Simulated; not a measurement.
# BaMoO3: a trial structure relaxed

Aim: relax BaMoO3 from this start, structure listed in a database for this formula (Pm-3m, No. 221), and see where it ends.

Computed with an electronic-structure code (DFT PBE, scalar-relativistic, plane waves, PAW, unless a step's input says otherwise).

### 1 The starting structure

It takes space group Pm-3m (No. 221, cubic). The conventional cell has a = 4.048 Å, b = 4.048 Å, c = 4.048 Å, α = 90.00°, β = 90.00°, γ = 90.00°. Around Ba (site symmetry m-3m) lie 12 O at 2.86 Å. Around Mo (site symmetry m-3m) lie 6 O at 2.02 Å. O (site symmetry 4/mmm) has 2 Mo at 2.02 Å and 4 Ba at 2.86 Å in its first shell of neighbours.

Structure file:

```
Ba Mo O
1.0
     4.04840    0.00000    0.00000
     0.00000    4.04840    0.00000
     0.00000    0.00000    4.04840
Ba Mo O
1 1 3
Direct
  0.50000 0.50000 0.50000
  0.00000 0.00000 0.00000
  0.00000 0.50000 0.00000
  0.00000 0.00000 0.50000
  0.50000 0.00000 0.00000
```

### 2 Probe: one point at the start

input.yaml reads:

```yaml
crystal:
  lattice:
    - [4.04839936, 0.0, 0.0]
    - [0.0, 4.04839936, 0.0]
    - [0.0, 0.0, 4.04839936]
  atoms:
    - { symbol: Ba, position: [0.5, 0.5, 0.5] }
    - { symbol: Mo, position: [0.0, 0.0, 0.0], spin: 1.0 }
    - { symbol: O, position: [0.0, 0.5, 0.0] }
    - { symbol: O, position: [0.0, 0.0, 0.5] }
    - { symbol: O, position: [0.5, 0.0, 0.0] }
basis:
  ecutwfc: 420
kpoints:
  mp_grid: { grid: [4, 4, 4] }
hamiltonian:
  xc: pbe
scf:
  occupations: { method: gaussian, width: 0.1 }
  lower_state_search: "off"
output:
  forces: true
  stress: true
  eigenvalues: true
  populations: true
magnetization:
  spin_polarized: true
```

Launch:

```sh
> dft run input.yaml --threads 1 --pin off --max-ram 2560MiB --backend cpu --events-out ev --progress --plain --runs-dir out
```

Output, cut to the lines that bear on the results:

```text
[...]
SCF converged after 16 iterations
Magnetization: -0.0000 μB (21.0000 up, 21.0000 down)
Absolute magnetization: 0.0000 μB (∫|ρ↑−ρ↓|, with the PAW one-centre terms)
Spin contamination: 0.0000 ħ² per cell (⟨S²⟩ above its minimum at these occupations)
Per-site moments (μB) at R_I (Å): [(-1.8246868222061272e-7, 1.1808433891680026), (-5.778049028026411e-6, 0.8349823680000001), (-4.6432839329522685e-8, 0.8349823680000001), (-4.643283956423242e-8, 0.8349823680000001), (-4.643283959357522e-8, 0.8349823680000001)]
Free energy (F): -12612.293343 eV
[...]
E sigma→0 (E₀):  -12612.288107 eV
Entropy (-TS):   -0.010472 eV (-2.094 meV/atom)
Fermi energy:    14.176971 eV
[...]
--- Forces (eV/Å), atoms counted from 1 ---
  atom   1  Ba     0.00000000    -0.00000000    -0.00000000
  atom   2  Mo    -0.00000000     0.00000000    -0.00000000
  atom   3  O      0.00000000     0.00000000     0.00000000
  atom   4  O      0.00000000     0.00000000     0.00000000
  atom   5  O     -0.00000000    -0.00000000    -0.00000000
[...]
--- Stress (GPa, compression-positive) ---
        1.761716       0.000000       0.000000
       -0.000000       1.761716       0.000000
        0.000000       0.000000       1.761716
  P = ⅓ Tr σ = 1.7617 GPa (17.617 kbar)
--- Band table (eV; the first three rows and the last of 20) ---
  k-point 0 ↑: bands = ["-48.5159", "-22.6307", "-22.6307", "-22.6307", "-13.5318", "-5.8059", "-5.3727", "-5.3727", "1.2820", "1.2820", "1.2820", "9.0049", "9.0049", "9.0049", "9.8986", "9.8986", "9.8986", "10.7366", "10.7366", "10.7366", "12.3449", "12.3449", "12.3449", "15.7444", [...]
--- Löwdin populations: 5 sites ---
  site symbol       q [e]    m [muB]
     0     Ba      8.1932    -0.0000
     1     Mo     12.9666    -0.0000
     2      O      6.8201    -0.0000
     3      O      6.8201    -0.0000
     4      O      6.8201    -0.0000
  spilling = 0.009046 (of n_electrons = 42.000000)
```

Run time: 5.1 s. Hardware: 1 thread of Arm Neoverse V2, shared host; peak memory 0.33 GiB.

Per atom:

```csv
atom,Löwdin electrons
Ba1,8.19
Mo2,12.97
O3,6.82
O4,6.82
O5,6.82
```

The Löwdin counts miss 0.38 of the 42 electrons, which the atomic orbitals do not span, so they are no charges.

Read-out: pressure 1.8 GPa, largest force 0.00 eV/Å, gap on this mesh none (metal). The gap decides the next run's mesh: 10×10×10 points.

### 3 Full relaxation

input.yaml reads:

```yaml
crystal:
  lattice:
    - [4.04839936, 0.0, 0.0]
    - [0.0, 4.04839936, 0.0]
    - [0.0, 0.0, 4.04839936]
  atoms:
    - { symbol: Ba, position: [0.5, 0.5, 0.5] }
    - { symbol: Mo, position: [0.0, 0.0, 0.0] }
    - { symbol: O, position: [0.0, 0.5, 0.0] }
    - { symbol: O, position: [0.0, 0.0, 0.5] }
    - { symbol: O, position: [0.5, 0.0, 0.0] }
basis:
  ecutwfc: 420
kpoints:
  mp_grid: { grid: [10, 10, 10] }
hamiltonian:
  xc: pbe
scf:
  occupations: { method: gaussian, width: 0.1 }
output:
  forces: true
  stress: true
  eigenvalues: true
relax:
  adjacent_minimum: "off"
  f_tol: 0.01
  max_steps: 80
  cell: { stress_tol: 0.05 }
```

Launch:

```sh
> dft run input.yaml --threads 1 --pin off --max-ram 2560MiB --backend cpu --events-out ev --progress --plain --runs-dir out
```

Output:

```text
Warning: RAYON_NUM_THREADS=1 ignored (pool sized by the plan → 1); use --threads N
Engine: dft, aarch64-unknown-linux-gnu
Pseudopotentials: kind: paw
Pseudopotential: Ba, paw, valence charge 10, recommended cutoff 420 eV (normal), Ba.paw
Pseudopotential: Mo, paw, valence charge 14, recommended cutoff 420 eV (normal), Mo.paw
Pseudopotential: O, paw, valence charge 6, recommended cutoff 420 eV (normal), O.paw
Functional definition: PBE
  parameter kappa = 0.804
  parameter beta = 0.06672455060314922
  exchange = pbe_x(kappa = kappa, mu = beta*pi^2/3)
  correlation = pbe_c(beta = beta)
Crystal: 5 atoms, lattice volume = 66.351 Å³
Basis set: ecut = 420 eV, 1309 PW (Γ), exchange–correlation on 60×60×60 points (8 copies of the dense FFT grid, shifted against one another)
Bands: 26, of which v1, the nominal top of the filled ones, is band 21 counted from 1 (20 counted from 0)
Symmetry: 48 space group operations
Space group: Pm-3m (ITA 221), of the structure as read, at distance tolerance 4.0e-5 Å
k-points: 56 of 1000
Non-local potential: Ba, projectors of the file, l = 0: 3, l = 1: 2, l = 2: 2, l = 3: 2
Non-local potential: Mo, projectors of the file, l = 0: 3, l = 1: 2, l = 2: 2, l = 3: 1
Non-local potential: O, projectors of the file, l = 0: 2, l = 1: 2, l = 2: 1
PAW form: soft (Blöchl's): semilocal exchange-correlation on the pseudo side does not see the compensation charge
PAW one-centre angular grid: Ba, 194 points (default); XC on 64 Gauss nodes
PAW one-centre angular grid: Mo, 590 points (default); XC on 64 Gauss nodes
PAW one-centre angular grid: O, 110 points (default); XC on 64 Gauss nodes
Initial density: superposition of atomic densities (neutral atoms: chi_scale 0, normalization atom), corrected by the library's trained network
Initial wavefunctions: pseudopotential atomic-orbital guess
Functional: x = pbe(κ = 0.804, μ = 0.2195149727645171), c = pbe(β = 0.06672455060314922)
SCF iter   1: F=—  HF=-12612.374641 eV  |F-HF|=—  |Δ(HF+E_count)|=         —  Δρ=1.51e-3  dr2=5.83e-4  ethr=1.77e-3  ⟨swp⟩=6.1  Hψ=6591  notcnv=0
preconditioner: auto → Kerker (q_TF=auto, 2.528 Å⁻¹)  [metal: Δε(μ)=0.036 eV  Ē_g=11.767 eV  σ=0.100 eV  W_gap=0.20  n_scr=18 (ndim 8)  ℏωp=25.8 eV  f_vac=0.000  D(μ)=2.77/eV (n_scr^D=26)]
SCF iter   2: F=—  HF=-12612.376062 eV  |F-HF|=—  |Δ(HF+E_count)|=   1.42e-3  Δρ=8.21e-4  dr2=2.27e-4  ethr=1.39e-6  ⟨swp⟩=2.9  Hψ=3484  notcnv=0
SCF iter   3: F=—  HF=-12612.376224 eV  |F-HF|=—  |Δ(HF+E_count)|=   1.62e-4  Δρ=4.80e-4  dr2=1.30e-4  ethr=5.41e-7  ⟨swp⟩=2.0  Hψ=2309  notcnv=0
SCF iter   4: F=—  HF=-12612.376198 eV  |F-HF|=—  |Δ(HF+E_count)|=   2.64e-5  Δρ=1.03e-4  dr2=9.08e-6  ethr=3.10e-7  ⟨swp⟩=2.2  Hψ=2076  notcnv=0
SCF iter   5: F=—  HF=-12612.376320 eV  |F-HF|=—  |Δ(HF+E_count)|=   1.22e-4  Δρ=5.31e-5  dr2=2.08e-6  ethr=2.16e-8  ⟨swp⟩=2.2  Hψ=2520  notcnv=0
SCF iter   6: F=—  HF=-12612.376320 eV  |F-HF|=—  |Δ(HF+E_count)|=   3.98e-7  Δρ=2.31e-5  dr2=3.39e-7  ethr=4.94e-9  ⟨swp⟩=2.1  Hψ=1995  notcnv=0
SCF iter   7: F=-12612.376320 eV  HF=-12612.376320 eV  |F-HF|=1.26e-8  |Δ(HF+E_count)|=   6.37e-8  Δρ=6.51e-6  dr2=2.35e-8  ethr=2.38e-10  ⟨swp⟩=7.8  Hψ=7330  notcnv=0
SCF 1 converged in 7 iterations: F = -12612.376320 eV  dr2 = 2.35e-8
relax step   1: F+E_penalty+E_count = -12612.37631956 eV  Δ(F+E_penalty+E_count) = +0.000e0 eV  max|allowed force component| = 9.374e-30 eV/Å  Δτ_max = 0.0000 Å  P = +1.551 GPa  Ω = 66.351 Å³  (7 SCF iters, dr2 threshold 1.00e-7 eV, accepted)
Crystal: 5 atoms, lattice volume = 67.058 Å³
Basis set: ecut = 420 eV, 1357 PW (Γ), exchange–correlation on 60×60×60 points (8 copies of the dense FFT grid, shifted against one another)
Initial density: handed on by an earlier stage of this run
Initial wavefunctions: those handed on with the density
iter 1 solved again at ethr=3.64e-6 eV; its pass at ethr=3.10e-3 eV (dr2=1.53e-3 eV) is discarded
SCF iter   1: F=—  HF=-12612.376585 eV  |F-HF|=—  |Δ(HF+E_count)|=         —  Δρ=1.44e-3  dr2=1.31e-3  ethr=3.64e-6  ⟨swp⟩=2.2  Hψ=7801  notcnv=0
preconditioner: auto → Kerker (q_TF=auto, 2.524 Å⁻¹)  [metal: Δε(μ)=0.035 eV  Ē_g=11.681 eV  σ=0.100 eV  W_gap=0.19  n_scr=18 (ndim 8)  ℏωp=25.7 eV  f_vac=0.000  D(μ)=2.81/eV (n_scr^D=26)]
SCF iter   2: F=—  HF=-12612.376343 eV  |F-HF|=—  |Δ(HF+E_count)|=   2.42e-4  Δρ=4.66e-4  dr2=9.88e-5  ethr=3.11e-6  ⟨swp⟩=2.0  Hψ=2128  notcnv=0
SCF iter   3: F=—  HF=-12612.376457 eV  |F-HF|=—  |Δ(HF+E_count)|=   1.14e-4  Δρ=2.41e-4  dr2=3.93e-5  ethr=2.35e-7  ⟨swp⟩=2.5  Hψ=2525  notcnv=0
SCF iter   4: F=—  HF=-12612.376453 eV  |F-HF|=—  |Δ(HF+E_count)|=   4.24e-6  Δρ=6.32e-5  dr2=4.87e-6  ethr=9.37e-8  ⟨swp⟩=2.7  Hψ=2501  notcnv=0
SCF iter   5: F=-12612.376452 eV  HF=-12612.376452 eV  |F-HF|=3.52e-8  |Δ(HF+E_count)|=   9.40e-7  Δρ=9.14e-6  dr2=8.18e-8  ethr=1.19e-9  ⟨swp⟩=5.4  Hψ=7202  notcnv=0
SCF 2 converged in 5 iterations: F = -12612.376452 eV  dr2 = 8.18e-8
relax step   2: F+E_penalty+E_count = -12612.37645210 eV  Δ(F+E_penalty+E_count) = -1.325e-4 eV  max|allowed force component| = 3.366e-30 eV/Å  Δτ_max = 0.0000 Å  P = -0.419 GPa  Ω = 67.058 Å³  energy of the carried Pulay correction = -2.325e-3 eV  (5 SCF iters, dr2 threshold 5.00e-7 eV, accepted)
Crystal: 5 atoms, lattice volume = 66.907 Å³
iter 1 solved again at ethr=1.49e-7 eV; its pass at ethr=3.10e-3 eV (dr2=6.26e-5 eV) is discarded
SCF iter   1: F=—  HF=-12612.377037 eV  |F-HF|=—  |Δ(HF+E_count)|=         —  Δρ=2.95e-4  dr2=5.44e-5  ethr=1.49e-7  ⟨swp⟩=2.1  Hψ=7503  notcnv=0
preconditioner: auto → Kerker (q_TF=auto, 2.525 Å⁻¹)  [metal: Δε(μ)=0.035 eV  Ē_g=11.709 eV  σ=0.100 eV  W_gap=0.20  n_scr=18 (ndim 8)  ℏωp=25.7 eV  f_vac=0.000  D(μ)=2.80/eV (n_scr^D=26)]
SCF iter   2: F=—  HF=-12612.377149 eV  |F-HF|=—  |Δ(HF+E_count)|=   1.13e-4  Δρ=9.82e-5  dr2=3.79e-6  ethr=1.29e-7  ⟨swp⟩=2.0  Hψ=2278  notcnv=0
SCF iter   3: F=—  HF=-12612.377149 eV  |F-HF|=—  |Δ(HF+E_count)|=   1.75e-7  Δρ=5.29e-5  dr2=1.61e-6  ethr=1.04e-9  ⟨swp⟩=6.9  Hψ=7169  notcnv=0
SCF iter   4: F=-12612.377149 eV  HF=-12612.377149 eV  |F-HF|=1.09e-7  |Δ(HF+E_count)|=   1.02e-7  Δρ=1.54e-5  dr2=2.21e-7  ethr=1.04e-9  ⟨swp⟩=3.0  Hψ=5479  notcnv=0
SCF 3 converged in 4 iterations: F = -12612.377149 eV  dr2 = 2.21e-7
relax step   3: F+E_penalty+E_count = -12612.37714906 eV  Δ(F+E_penalty+E_count) = -6.970e-4 eV  max|allowed force component| = 2.112e-29 eV/Å  Δτ_max = 0.0000 Å  P = -0.005 GPa  Ω = 66.907 Å³  energy of the carried Pulay correction = -1.829e-3 eV  (4 SCF iters, dr2 threshold 4.38e-7 eV, accepted)
Initial wavefunctions: pseudopotential atomic-orbital guess (no wavefunctions were taken with the density)
iter 1 solved again at ethr=1.02e-7 eV; its pass at ethr=3.10e-3 eV (dr2=4.27e-5 eV) is discarded
SCF iter   1: F=—  HF=-12612.378946 eV  |F-HF|=—  |Δ(HF+E_count)|=         —  Δρ=1.50e-4  dr2=9.02e-7  ethr=1.02e-7  ⟨swp⟩=3.2  Hψ=10884  notcnv=0
preconditioner: auto → Kerker (q_TF=auto, 2.525 Å⁻¹)  [metal: Δε(μ)=0.035 eV  Ē_g=11.707 eV  σ=0.100 eV  W_gap=0.20  n_scr=18 (ndim 8)  ℏωp=25.7 eV  f_vac=0.000  D(μ)=2.80/eV (n_scr^D=26)]
SCF iter   2: F=—  HF=-12612.379147 eV  |F-HF|=—  |Δ(HF+E_count)|=   2.02e-4  Δρ=7.67e-5  dr2=3.02e-7  ethr=2.15e-9  ⟨swp⟩=2.9  Hψ=2939  notcnv=0
SCF iter   3: F=—  HF=-12612.379173 eV  |F-HF|=—  |Δ(HF+E_count)|=   2.59e-5  Δρ=1.35e-5  dr2=4.48e-8  ethr=7.19e-10  ⟨swp⟩=2.9  Hψ=2630  notcnv=0
SCF iter   4: F=—  HF=-12612.379174 eV  |F-HF|=—  |Δ(HF+E_count)|=   6.24e-7  Δρ=3.12e-6  dr2=7.54e-9  ethr=1.07e-10  ⟨swp⟩=2.2  Hψ=2320  notcnv=0
SCF iter   5: F=—  HF=-12612.379174 eV  |F-HF|=—  |Δ(HF+E_count)|=   1.90e-8  Δρ=5.67e-7  dr2=1.82e-10  ethr=1.80e-11  ⟨swp⟩=2.1  Hψ=2379  notcnv=0
SCF iter   6: F=—  HF=-12612.379174 eV  |F-HF|=—  |Δ(HF+E_count)|=  7.28e-12  Δρ=3.53e-7  dr2=7.02e-11  ethr=1.00e-12  ⟨swp⟩=5.6  Hψ=6339  notcnv=0
SCF iter   7: F=-12612.379174 eV  HF=-12612.379174 eV  |F-HF|=7.28e-12  |Δ(HF+E_count)|=  1.82e-12  Δρ=8.09e-8  dr2=2.51e-12  ethr=1.00e-12  ⟨swp⟩=4.0  Hψ=5198  notcnv=0
SCF 4 converged in 7 iterations: F = -12612.379174 eV  dr2 = 2.51e-12
relax step   4: F+E_penalty+E_count = -12612.37917402 eV  Δ(F+E_penalty+E_count) = -2.025e-3 eV  max|allowed force component| = 2.041e-29 eV/Å  Δτ_max = 0.0000 Å  P = +0.045 GPa  Ω = 66.907 Å³  stress off target by 4.52e-2 GPa  SCF on the basis re-selected at this cell (its energy is not comparable with the rows above)  (7 SCF iters)
basis re-selected at this cell: Δ(F+E_penalty+E_count) = -2.025e-3 eV, ΔP = +0.050 GPa vs the last step (what re-selecting the basis moved, of the pressure what is left beyond the Pulay correction that the steps carried, after the strain that the cell walked since its last selection, with what the two solves' SCF thresholds leave and, on support functions, any second-order correction that the steps lacked; it is no measure of the basis error at this ecutwfc). This SCF's stress stands 4.52e-2 GPa from its target on what of the cell is left free (relax.cell.stress_tol is 5.00e-2 GPa) and its largest allowed force component is 2.04e-29 eV/Å (relax.f_tol is 1.00e-2 eV/Å): within both
SCF converged after 7 iterations
Free energy (F): -12612.379174 eV
Harris-Foulkes:  -12612.379174 eV  (|F-HF|=7.28e-12)
Internal energy: -12612.365181 eV  (E = F + TS)
E sigma→0 (E₀):  -12612.372178 eV
Entropy (-TS):   -0.013993 eV (-2.799 meV/atom)
Fermi energy:    14.015225 eV
--- Per-component energies (eV) ---
  E_band       = -104.258558
  E_kinetic    = 1135.772648
  E_local      = -2359.969724  (includes V_loc(G=0)·N_el)
  E_nonlocal   = 342.494799
  E_hartree    = 855.882501
  E_xc         = -574.404656
  E_vxc        = -649.174212  (∫ρ·V_xc dr)
  E_paw        = -8900.198991  (= ΣΔE_a)
  E_vpaw       = -285.154490  (= ΣTr[D̂ρ^β])
  E_aug_tail   = 0.007402  (compensation charges beyond the density's cutoff)
  E_ewald      = -3111.949161
  E_smearing   = -0.013993  (= −TS)
  E_closure    = 0.000000  (closes the sum)
  Σ components = -12612.379174   (vs F -12612.379174, Δ=0.00e0)
--- Forces (eV/Å), atoms counted from 1 ---
  atom   1  Ba     0.00000000    -0.00000000     0.00000000
  atom   2  Mo     0.00000000     0.00000000     0.00000000
  atom   3  O      0.00000000     0.00000000    -0.00000000
  atom   4  O      0.00000000     0.00000000    -0.00000000
  atom   5  O      0.00000000    -0.00000000     0.00000000
  max |Σ_I F_I| component: 2.10e-29 eV/Å
--- Stress (GPa, compression-positive) ---
        0.045158       0.000000       0.000000
        0.000000       0.045158      -0.000000
        0.000000      -0.000000       0.045158
  P = ⅓ Tr σ = 0.0452 GPa (0.452 kbar)
--- Band table (eV; the first three rows and the last of 56) ---
  k-point 0: bands = ["-48.6610", "-22.7700", "-22.7700", "-22.7700", "-13.6735", "-5.9303", "-5.4922", "-5.4922", "1.1415", "1.1415", "1.1415", "8.8557", "8.8557", "8.8557", "9.7701", "9.7701", "9.7701", "10.5868", "10.5868", "10.5868", "12.2163", "12.2163", "12.2163", "15.5542", "15.5542", "16.1526"]
  k-point 1: bands = ["-48.6609", "-22.7758", "-22.7697", "-22.7697", "-13.6639", "-5.9293", "-5.4896", "-5.4620", "1.1532", "1.1532", "1.1707", "8.6100", "8.8288", "8.8288", "9.6134", "9.6134", "9.6957", "10.3059", "10.5001", "10.5001", "12.2306", "12.5191", "12.5191", "15.5563", "15.9491", "16.3195"]
  k-point 2: bands = ["-48.6607", "-22.7911", "-22.7690", "-22.7690", "-13.6385", "-5.9627", "-5.4829", "-5.3402", "1.1840", "1.1840", "1.2468", "7.9437", "8.7470", "8.7470", "9.2827", "9.2827", "9.5125", "9.7979", "10.3544", "10.3544", "12.2684", "13.1769", "13.1769", "15.5601", "16.7462", "16.7626"]
  k-point 55: bands = ["-48.6588", "-22.8243", "-22.8243", "-22.8243", "-13.4529", "-4.9237", "-4.9237", "-4.9237", "0.4623", "0.4623", "0.4623", "6.1872", "6.1872", "6.4116", "8.1357", "8.1357", "8.1357", "10.8539", "10.8539", "10.8539", "15.6698", "15.6698", "15.6698", "17.5839", "17.5839", "17.5839"]
--- Relaxed structure (3 steps of the walk, 3 accepted, 1 SCFs on fresh bases) ---
  F+E_penalty+E_count = -12612.37917402 eV   max|allowed force component| = 2.041e-29 eV/Å   (the final SCF, on the basis selected at the relaxed cell)
  cell:  # Å, volume = 66.9069 Å³
    - [4.059666330600716, -8.345696425678021e-34, -6.419766481290786e-35]
    - [-1.0913603018194335e-33, 4.059666330600716, 3.209883240645393e-35]
    - [-6.419766481290786e-35, 0.0, 4.059666330600716]
  atoms:
    - { symbol: Ba, position: [0.49999999999999994, 0.49999999999999994, 0.49999999999999994] }
    - { symbol: Mo, position: [-3.2210633156190828e-37, 1.3008140312863693e-37, 6.194352529730788e-38] }
    - { symbol: O, position: [-7.433223035272727e-38, 0.49999999999999994, -1.8583057589796302e-37] }
    - { symbol: O, position: [-7.43322303526658e-38, 6.194352531452172e-39, 0.49999999999999994] }
    - { symbol: O, position: [0.49999999999999994, 2.229966910762497e-37, -1.8583057589818887e-37] }
```

Wall time 26 s (1 thread of Arm Neoverse V2, shared host); peak memory 0.39 GiB.

Relaxation path:

| step | E - E(step 1) (eV/cell) | largest force component (eV/Å) | pressure (GPa) | volume (Å³) |
| --- | --- | --- | --- | --- |
| 1 | 0.0000 | 0.0000 | 1.55 | 66.35 |
| 2 | -0.0001 | 0.0000 | -0.42 | 67.06 |
| 3 | -0.0008 | 0.0000 | 0.00 | 66.91 |
| 4 | -0.0029 | 0.0000 | 0.05 | 66.91 |

Step 1 is the start. Step 4 repeats the geometry before it on a plane-wave basis chosen anew for that cell, so its energy need not be comparable with the rows above.

|  | before | after | change |
| --- | --- | --- | --- |
| a (Å) | 4.048 | 4.060 | +0.3 % |
| b (Å) | 4.048 | 4.060 | +0.3 % |
| c (Å) | 4.048 | 4.060 | +0.3 % |
| volume (Å³/atom) | 13.27 | 13.38 | +0.8 % |
| shortest distance (Å) | 2.024 | 2.030 | +0.3 % |
| space group (0.01 Å) | Pm-3m | Pm-3m | same |

Forces and stress were held to the start's 48 operations: a distortion of lower symmetry was not tested.

### 4 Changed: xc_grid 4

input.yaml reads:

```yaml
crystal:
  lattice:
    - [4.0596663306, 0.0, 0.0]
    - [0.0, 4.0596663306, 0.0]
    - [0.0, 0.0, 4.0596663306]
  atoms:
    - { symbol: Ba, position: [0.5, 0.5, 0.5] }
    - { symbol: Mo, position: [0.0, 0.0, 0.0] }
    - { symbol: O, position: [0.0, 0.5, 0.0] }
    - { symbol: O, position: [0.0, 0.0, 0.5] }
    - { symbol: O, position: [0.5, 0.0, 0.0] }
basis:
  ecutwfc: 420
  xc_grid: 4
kpoints:
  mp_grid: { grid: [10, 10, 10] }
hamiltonian:
  xc: pbe
scf:
  occupations: { method: gaussian, width: 0.1 }
output:
  forces: true
  eigenvalues: true
  stress: true
```

Launch:

```sh
> dft run input.yaml --threads 1 --pin off --max-ram 2560MiB --backend cpu --events-out ev --progress --plain --runs-dir out
```

Output, cut to the lines that bear on the results:

```text
Warning: RAYON_NUM_THREADS=1 ignored (pool sized by the plan → 1); use --threads N
[...]
[... 5 set-up lines as earlier in the session ...]
[...]
Crystal: 5 atoms, lattice volume = 66.907 Å³
Basis set: ecut = 420 eV, 1357 PW (Γ), exchange–correlation on 120×120×120 points (64 copies of the dense FFT grid, shifted against one another)
Bands: 26, of which v1, the nominal top of the filled ones, is band 21 counted from 1 (20 counted from 0)
[... 1 set-up line as earlier in the session ...]
Space group: Pm-3m (ITA 221), of the structure as read, at distance tolerance 4.1e-5 Å
k-points: 56 of 1000
[...]
SCF iter   1: F=—  HF=-12612.377591 eV  |F-HF|=—  |Δ(HF+E_count)|=         —  Δρ=1.45e-3  dr2=5.12e-4  ethr=1.77e-3  ⟨swp⟩=6.1  Hψ=6586  notcnv=0
[...]
SCF iter   7: F=-12612.379208 eV  HF=-12612.379208 eV  |F-HF|=1.06e-8  |Δ(HF+E_count)|=   3.86e-8  Δρ=5.96e-6  dr2=1.97e-8  ethr=2.38e-10  ⟨swp⟩=7.7  Hψ=6990  notcnv=0
[...]
SCF converged after 7 iterations
Free energy (F): -12612.379208 eV
[...]
E sigma→0 (E₀):  -12612.372211 eV
Entropy (-TS):   -0.013993 eV (-2.799 meV/atom)
Fermi energy:    14.015266 eV
[...]
--- Forces (eV/Å), atoms counted from 1 ---
  atom   1  Ba     0.00000000    -0.00000000    -0.00000000
  atom   2  Mo    -0.00000000     0.00000000    -0.00000000
  atom   3  O      0.00000000     0.00000000    -0.00000000
  atom   4  O      0.00000000     0.00000000     0.00000000
  atom   5  O      0.00000000    -0.00000000     0.00000000
[...]
--- Stress (GPa, compression-positive) ---
        0.045386      -0.000000       0.000000
        0.000000       0.045386       0.000000
        0.000000       0.000000       0.045386
  P = ⅓ Tr σ = 0.0454 GPa (0.454 kbar)
--- Band table (eV; the first three rows and the last of 56) ---
[... band rows left out ...]
[...]
```

Run time: 6.2 s. Hardware: 1 thread of Arm Neoverse V2, shared host; peak memory 0.45 GiB.

| run | ending | energy change | pressure (GPa) | gap (eV) | force (eV/Å) | cycles | time |
| --- | --- | --- | --- | --- | --- | --- | --- |
| step 3 | converged | 0 | 0.0 | 0.00 | 0.00 | - | 26 s |
| variant | converged | 0.0 meV/atom | 0.0 | 0.00 | 0.00 | 7 | 6.2 s |

Changing the numerical grids hardly moves the energy: 0.0 meV/atom.

### 5 Results

Formation energies count from the elements, computed with the same settings in runs not shown here.

| quantity | value |
| --- | --- |
| cell | a = 4.060 Å, b = 4.060 Å, c = 4.060 Å, α = 90.00°, β = 90.00°, γ = 90.00° |
| space group | Pm-3m (No. 221) |
| volume | 13.38 Å³/atom |
| gap on the mesh | none (metal) |
| formation energy from the elements | -2.381 eV/atom |

**Reading.** The space group stayed Pm-3m, and from the first guess the volume went from 13.27 to 13.38 Å³/atom. With -2.38 eV/atom it lies under the elements, which doesn't yet make it stable against other compounds of them. A spin-polarised run here lost its starting moments, which speaks against magnetism, though one start doesn't rule it out.
